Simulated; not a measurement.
Crystal: ScAs.

```xyz
2
Lattice="0.0000 2.7320 2.7320 2.7320 0.0000 2.7320 2.7320 2.7320 0.0000" Properties=species:S:1:pos:R:3 pbc="T T T"
As    2.7320    2.7320    2.7320
Sc    0.0000    0.0000    0.0000
```

- Program: an electronic-structure code
- Task: relaxation of cell and atoms
- Functional: PBE
- Dispersion: D4
- Potentials or basis: all-electron LAPW, scalar-relativistic
- Basis error allowed: 0.001 eV/atom
- k mesh: 8 × 8 × 8
- Occupations: fermi-dirac, width 0.05 eV
- Spin: no spin polarisation

At the start: volume 20.39 Å³/atom.

Task: How do energy, volume and symmetry change on relaxing?

Result: Over 4 steps the energy falls by 2.8 meV/atom and the volume is 19.95 Å³/atom (-2.2 %); space group Fm-3m (No. 225, to 0.05 Å).

The path:
```csv
step,energy change (eV),largest force (eV/Å),volume (Å³)
1,0.0000,0.0000,40.78
2,-0.0026,0.0000,39.24
3,-0.0057,0.0000,39.90
4,-0.0057,0.0000,39.90
```

Final structure:
```cif
data_structure
_symmetry_space_group_name_H-M 'P 1'
_symmetry_Int_Tables_number 1
_cell_length_a 3.8356
_cell_length_b 3.8356
_cell_length_c 3.8356
_cell_angle_alpha 60.000
_cell_angle_beta 60.000
_cell_angle_gamma 60.000
_cell_volume 39.90
loop_
_atom_site_label
_atom_site_type_symbol
_atom_site_fract_x
_atom_site_fract_y
_atom_site_fract_z
_atom_site_occupancy
As1 As 0.50000 0.50000 0.50000 1
Sc1 Sc 0.00000 0.00000 0.00000 1
```

Time and hardware: the PBE+D4 cell relaxation behind this (2 atoms in its input) took 20 s of wall time on one thread of Arm Neoverse V1, with a peak memory of 0.29 GiB. Command: `dft run input.yaml --threads 1 --pin off --max-ram 3072MiB --backend cpu --events-out ev --progress --plain --runs-dir out`. The host was shared, and the program was a development build.
